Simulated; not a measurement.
Runs of the program on LaSe. It takes space group Fm-3m (No. 225, cubic). Conventional cell: a = 6.060 Å, b = 6.060 Å, c = 6.060 Å, α = 90.00°, β = 90.00°, γ = 90.00°. Around La (site symmetry m-3m) lie 6 Se at 3.03 Å. Se (site symmetry m-3m) has 6 La at 3.03 Å as nearest neighbours.

```tsv
task	level	potentials or basis	spin	cell	k mesh	cutoff (eV)	smearing	other keys	mesh quality	gap on the mesh (eV)	pressure (GPa)
density of states	PBEsol+D3(BJ)	built-in PAW	SOC, no magnetisation	as given	8 × 8 × 8	420	methfessel-paxton 0.1 eV	-	not flagged	none	(a)
single point	PBEsol0	built-in PAW	off	volume scaled by 1.25	4 × 4 × 4	420	cold 0.1 eV	-	coarse	none	-11.5
single point	r2SCAN0+D3(BJ)-ATM	SPMS NC	off	as given	4 × 4 × 4	816	fermi-dirac 0.05 eV	scf.initial_density.chi_scale = 0.1	coarse	none	-1.7
single point	wPBEh	built-in PAW	off	as given	4 × 4 × 4	420	gaussian 0.02 eV	-	coarse	none	1.4
single point	B3LYP+D3(BJ)-ATM	built-in PAW	SOC, no magnetisation	as given	4 × 4 × 4	420	gaussian 0.05 eV	-	coarse	none	(b)
```

Question: Estimate the missing entries.

Answer: (a) -4.2; (b) -0.8.

Caveats: some runs use coarse meshes; the PAW data sets come from PBE, with cores solved anew for the run's functional, which leaves a small shift of forces and pressure (some runs); the magnetic or orbital state may not be the lowest (some runs); the thresholds are loose for stress (some runs); pairwise dispersion overbinds metals, which lowers pressure and volume (some runs); the meta-GGA runs on potentials made for a GGA (some runs); the potentials were made for another functional, which shifts forces and pressure (some runs).

A k mesh can miss the band edges, and rows without SOC leave out spin-orbit coupling on La, Se.

A gap of «none» marks a metal or a gap under the smearing width.

Runs at the PBE level aren't shown here.

Run times: 5 timed runs behind this (inputs of 2 atoms) took 25 s to 3.6 min of wall time each (median 39 s), on one thread of Arm Neoverse V1. For example: wPBEh single point, 25 s; PBEsol0 single point, 31 s. Launch command: `dft run input.yaml --threads 1 --pin off --max-ram 2560MiB --backend cpu --events-out ev --progress --plain --runs-dir out`. The times give a sense of scale, and aren't a controlled comparison. The hosts were shared with other jobs. The program was a development build.
